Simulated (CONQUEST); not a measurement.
CsH under changes of volume

One of the cells (32.401 Å³/atom); the others are scaled copies at fixed shape and fractional positions:

```
CELL_PARAMETERS angstrom
4.50851 0.00000 0.00000
0.00000 4.50851 0.00000
0.00000 0.00000 6.37600
ATOMIC_POSITIONS crystal
Cs 0.00000 0.00000 0.00000
Cs 0.50000 0.50000 0.50000
H 0.00000 0.00000 0.50000
H 0.50000 0.50000 0.00000
```

```yaml
Program: CONQUEST 1.3
Functional: PBEsol
Potentials_or_basis: PseudoDojo NC PBEsol, DZP, grid of 48 × 48 × 60 points
k_mesh: 6 × 6 × 4
Occupations: fermi-dirac, width 0.05 eV
Spin: no spin polarisation
```

| volume (Å³/atom) | energy over the lowest point (meV/atom) | pressure (GPa) | gap on the mesh (eV) |
| --- | --- | --- | --- |
| 30.457 | 1.20 | 0.3 | 1.99 |
| 31.105 | 0.17 | 0.1 | 2.03 |
| 31.753 | 0.00 | 0.0 | 2.06 |
| 32.401 | 0.50 | -0.2 | 2.08 |
| 33.049 | 1.78 | -0.4 | 2.11 |
| 33.697 | ? | ? | ? |
| 34.345 | 6.21 | -0.7 | 2.15 |

What does the run at 33.697 Å³/atom give?

Energy over the lowest point 3.73 meV/atom; pressure -0.6 GPa; gap on the mesh 2.13 eV.

Worked out: A Birch-Murnaghan fit of order 3 (a polynomial in V^(-2/3)) to the other rows has its minimum at 31.60 Å³/atom with B0 = V·E''(V) = 9.2 GPa (rough, since the energies scatter). It gives 3.68 meV/atom at 33.697 Å³/atom, against the run's 3.73, and -dE/dV = -0.6 GPa, against -0.6. A parabola through the other rows of the gap, of slope 1.04 eV per unit of ln V there, gives 2.13 eV, against the run's 2.13.

Energies are extrapolated to zero smearing.

Caveats: spin-orbit coupling is left out, which moves the levels of the heavy elements; the basis of atomic orbitals isn't converged, which shifts pressures, moduli and gaps; the run breaks the cell's symmetry a little (some runs).

A mesh can miss the band edges.

Run times: 7 timed runs behind this (PBEsol equation of state) needed 2.2 to 3.2 min of wall time each (median 2.4 min), on one thread of Intel Xeon Platinum 8259CL (Skylake/Cascade Lake). Launch command: `OMP_NUM_THREADS=1 Conquest`. The hosts were shared with other jobs.
